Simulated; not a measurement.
# SbAs: what symmetry allows forces and stress to be

```xyz
2
Lattice="2.1190 1.1428 3.7558 -2.1190 1.1428 3.7558 0.0000 -2.4154 3.7968" Properties=species:S:1:pos:R:3 pbc="T T T"
Sb    0.0000    0.0227    2.5590
As    0.0000   -0.1525    8.7493
```

Theory: DFT PBEsol, scalar-relativistic, plane waves, PAW.

Settings: cutoff 420 eV, Γ-centred mesh 12×12×12 on the computed 2-atom cell, Gaussian smearing of 0.10 eV; no spin polarisation.

This distorted cell has space group Cm, with 2 operations.

Task: Without a calculation: in which directions can each atom feel a force?

Result: A force must be left unchanged by every operation that keeps its atom in place, so it lies in the space that those operations leave fixed. Atoms that the group maps onto each other feel forces of one size.
```csv
atom,site symmetry,operations at the site,equivalent to atom,allowed force (Cartesian)
Sb1,m,2,1,"in the plane normal to (1.00, 0.00, 0.00)"
As2,m,2,2,"in the plane normal to (1.00, 0.00, 0.00)"
```

That leaves 4 independent force components of 6, tied by 2 conditions that the forces sum to zero, so 2 remain. A relaxation in this cell that keeps the symmetry moves the atoms in these directions alone.

Task: And the stress tensor?

Result: It must be invariant under the point group, which leaves 4 independent components: xz, xy vanish.

Task: Do the computed values obey this?

Result: Yes. Forces (eV/Å):
```
Sb1  0.000 -0.146  0.128
As2  0.000  0.146 -0.128
```

Stress (GPa, compression positive, xx yy zz yz xz xy): -5.44 -3.73 -3.11 0.05 0.00 0.00. The program imposes the same operations on density, forces and stress, so this confirms the analysis and is no independent test of the calculation.

Cost: the PBEsol single point behind this (2 atoms in its input) needed 29 s on one thread (processor not recorded). The program was a development build.
